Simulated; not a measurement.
Clean, relaxed (001) surface of SiNi2, space group P6_3/mmc (No. 194) (top face towards +c; atoms held fixed, by place in the list: 1, 2, 3, 4, 5, 6):

```yaml
crystal:
  lattice:
    - [3.86846, 0.00000, 0.00000]
    - [-1.93423, 3.35019, 0.00000]
    - [0.00000, 0.00000, 25.60472]
  atoms:
    - { symbol: Si, position: [0.66667, 0.33333, 0.33197] }
    - { symbol: Ni, position: [0.33333, 0.66667, 0.33197] }
    - { symbol: Ni, position: [0.00000, 0.00000, 0.37998] }
    - { symbol: Si, position: [0.33333, 0.66667, 0.42799] }
    - { symbol: Ni, position: [0.66667, 0.33333, 0.42799] }
    - { symbol: Ni, position: [0.00000, 0.00000, 0.47600] }
    - { symbol: Si, position: [0.66667, 0.33333, 0.52742] }
    - { symbol: Ni, position: [0.33333, 0.66667, 0.52287] }
    - { symbol: Ni, position: [0.00000, 0.00000, 0.56980] }
    - { symbol: Si, position: [0.33333, 0.66667, 0.63640] }
    - { symbol: Ni, position: [0.66667, 0.33333, 0.61825] }
    - { symbol: Ni, position: [0.00000, 0.00000, 0.66236] }
```

Level of theory: DFT PBEsol, scalar-relativistic, plane waves, PAW. Cutoff 420 eV; k points 9×9×1 on the computed 12-atom cell (Γ-centred); Gaussian smearing, width 0.10 eV; no spin polarisation. A dipole correction removes the field between periodic images along c.

With the adsorbate the run is spin-polarised, so any moments that the slab's own atoms take up count into E_ads.

Ru (atom) is adsorbed on the top face, one adsorbate per 13.0 Å², and relaxed from 2 starting sites (fractions of a and b). The adsorption energy is E(slab + adsorbate) − E(slab) − E(free adsorbate, spin-polarised where open-shell). Heights count from the highest slab atom after relaxation. Δφ is the top face's. Δp counts per cell along +c. Bonded neighbours lie within 1.25 times the sum of covalent radii (1.35 for H) and, on that scale, within 12 % of the closest. With the adsorbate the cell is lengthened along c to keep the vacuum.

| start | ends at | E_ads (eV) | height (Å) | shortest contact | Δφ (eV) | Δp (e·Å) |
| --- | --- | --- | --- | --- | --- | --- |
| top (Ni) at (0.00, 0.00) | (0.00, 0.00), 1 bonded neighbour (Ni) | -3.38 | 2.21 | Ru–Ni 2.21 Å | -0.56 | +0.039 |
| bridge (Si-Ni) at (0.17, 0.33) | (0.33, 0.66), 4 bonded neighbours (Ni and Si), largest slab move 0.6 Å | -6.10 | 0.70 | Ru–Si 2.25 Å | -0.02 | +0.008 |

Among the sites tried, the lowest end comes from the bridge (Si-Ni) at (0.17, 0.33) start; other sites may lie lower.

Each end is the local minimum or symmetric point that its start leads to.

The ends differ in their magnetic moment (2.9, 1.9 μB a cell), so part of the order can come from the spin state that each run reached.

Wall time of the runs, where recorded: PBEsol cell relaxation (6 atoms), 70 s on one thread of Arm Neoverse V2; PBEsol relaxation (3 runs, 12 to 13 atoms), 76 s to 16 min each on 4 threads of Intel Xeon Platinum 8488C (Sapphire Rapids); PBEsol single point, 4.3 min on one thread (processor not recorded). Launch command of the longest: `dft run input.yaml --threads 4 --pin off --max-ram 10240MiB --backend cpu --events-out ev --progress --plain --runs-dir out`. This isn't a like-for-like benchmark. Some hosts were shared with other jobs. The program was a development build.
